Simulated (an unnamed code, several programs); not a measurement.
CsI (Fm-3m) from a database of computed structures, relaxed with r2SCAN in the unnamed code (plane waves, PAW): space group Fm-3m (No. 225), cubic; conventional cell a = 7.786 Å, 58.99 Å³ an atom. Cs is surrounded by 6 I at 3.89 Å; I is surrounded by 6 Cs at 3.89 Å. The cell was then scaled with its shape and fractional coordinates held. Calculated for a static, non-magnetic cell.

```tsv
V (Å³/atom)	E (meV/atom)
55.451	7.45
57.221	1.79
58.991	0.00
62.530	5.46
```

Question: Pass a cubic E = c₀ + c₁u + c₂u² + c₃u³, with u = V − 58.548 Å³, through these points.

Answer: c₀ = 0.12, c₁ = -0.507, c₂ = 0.541, c₃ = -0.0193 (meV and Å³).

Question: Where is the minimum, and what bulk modulus follows?

Answer: dE/du = 0 at u = +0.481, so V₀ = 59.03 Å³. B = V₀ d²E/dV² = 59.03 × (2c₂ + 6c₃u) = 59.03 × 1.026 = 61 meV/Å³, and 1 meV/Å³ is 0.16022 GPa: 10 GPa. A third-order Birch-Murnaghan fit to all five points gives 59.04 Å³ and 10 GPa.

Question: Predict the energy and the pressure at the withheld volume, 60.760 Å³.

Answer: With u = +2.212: E ≈ 1.44 meV and P = −dE/dV ≈ -0.26 GPa. The run gives 1.40 meV and, from its stress, -0.25 GPa.

Run times: 5 of the runs behind this (r2SCAN single point; inputs of 4 atoms) needed 13 to 17 s of wall time each (median 16 s), on 2 threads of Arm Neoverse V1. Launch command: `dft run input.yaml --threads 2 --pin off --max-ram 2764MiB --backend cpu --events-out ev --progress --plain --runs-dir out`. The hosts were shared, and the unnamed code was a development build.
